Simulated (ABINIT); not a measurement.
Crystal: TaSe2.

```
CELL_PARAMETERS angstrom
3.50985 0.00000 0.00000
-1.75492 3.03962 0.00000
0.00000 0.00000 6.59960
ATOMIC_POSITIONS crystal
Ta 0.00000 0.00000 0.00000
Se 0.33333 0.66667 0.24661
Se 0.66667 0.33333 0.75339
```

The cell is a database's computed one.

Base run:

```yaml
Program: ABINIT 10.8.3 (patched build)
Functional: SCAN
Potentials_or_basis: JTH PAW PBE v2.0
Cutoff: 626 eV
k_mesh: 9 × 9 × 4
Occupations: fermi-dirac, width 0.05 eV
Spin: no spin polarisation
```

Its results: band gap on the k mesh none (metal or under the smearing width); pressure -0.9 GPa; largest force 0.334 eV/Å.

Task: The run is repeated on the same cell with these changes: functional from SCAN to PBE. What comes out?

Result: Band gap on the k mesh none (metal or under the smearing width); pressure 1.1 GPa; largest force 0.299 eV/Å.

Caveats: spin-orbit coupling is left out, which moves the levels of the heavy elements; the PAW data sets were made with another functional, which shifts forces and pressure a little (some runs); this functional lacks dispersion, which binds the layers, so the pressure and a relaxed spacing across them are unreliable (some runs).

Wall time of the runs with 3 atoms in the input: PBE band structure, 2.8 min; SCAN band structure, 8.5 min. They ran on one thread of Arm Neoverse V1. Launch command: `abinit run.abi > log 2>&1`. This isn't a like-for-like benchmark. The hosts were shared with other jobs.
